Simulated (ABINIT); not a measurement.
SrC2:

```xyz
3
Lattice="-2.0572 2.0572 3.3830 2.0572 -2.0572 3.3830 2.0572 2.0572 -3.3830" Properties=species:S:1:pos:R:3 pbc="T T T"
Sr    0.0000    0.0000    0.0000
C     0.0000    0.0000    3.9784
C     0.0000    0.0000    2.7876
```

* Program: ABINIT 10.8.3 (patched build)
* Task: relaxation of cell and atoms
* Functional: PBEsol
* Potentials or basis: unnamed-code PAW PBE default generated set, frozen core
* Cutoff: 419 eV
* k mesh: 7 × 7 × 7
* Occupations: fermi-dirac, width 0.05 eV
* Spin: no spin polarisation

At the start: pressure 5.1 GPa; volume 19.09 Å³/atom.

Q: Where does the relaxation end?

A: Over 14 steps the energy falls by 76.5 meV/atom and the volume is 18.44 Å³/atom (-3.4 %); space group I4/mmm (No. 139, to 0.05 Å).

Step by step:
| step | energy change (eV) | largest force (eV/Å) | pressure (GPa) | volume (Å³) |
| --- | --- | --- | --- | --- |
| 1 | 0.0000 | 6.6490 | 5.05 | 57.27 |
| 2 | 0.0569 | 5.2258 | -8.22 | 58.15 |
| 3 | -0.2078 | 1.2016 | -3.07 | 57.36 |
| 4 | -0.2217 | 0.4856 | -0.83 | 56.86 |
| 5 | -0.2244 | 0.1478 | -1.04 | 56.69 |
| 6 | -0.2279 | 0.1548 | -0.81 | 56.08 |
| 7 | -0.2293 | 0.1506 | -0.29 | 55.53 |
| 8 | -0.2295 | 0.0517 | -0.04 | 55.37 |
| 9 | -0.2295 | 0.0013 | 0.03 | 55.35 |
| 10 | -0.2296 | 0.0301 | 0.06 | 55.34 |
| 11 | -0.2296 | 0.0315 | 0.04 | 55.33 |
| 12 | -0.2296 | 0.0116 | 0.01 | 55.33 |
| 13 | -0.2296 | 0.0014 | 0.00 | 55.33 |
| 14 | -0.2296 | 0.0000 | 0.00 | 55.33 |

Final structure:
```
Sr C
1.0
    -2.02518    2.02518    3.37289
     2.02518   -2.02518    3.37289
     2.02518    2.02518   -3.37289
Sr C
1 2
Direct
  0.00000 0.00000 0.00000
  0.59342 0.59342 0.00000
  0.40658 0.40658 0.00000
```

Caveat: the atomic spheres overlap; the PAW data sets were made with another functional, which shifts forces and pressure a little.

A run of the PBEsol cell relaxation behind this (3 atoms in its input) needed 3.7 min of wall time on 4 MPI ranks of AMD EPYC 7R43 (Zen 3). Launch command: `mpirun --bind-to none -np 4 abinit run.abi > log 2>&1`. The host was shared with other jobs.
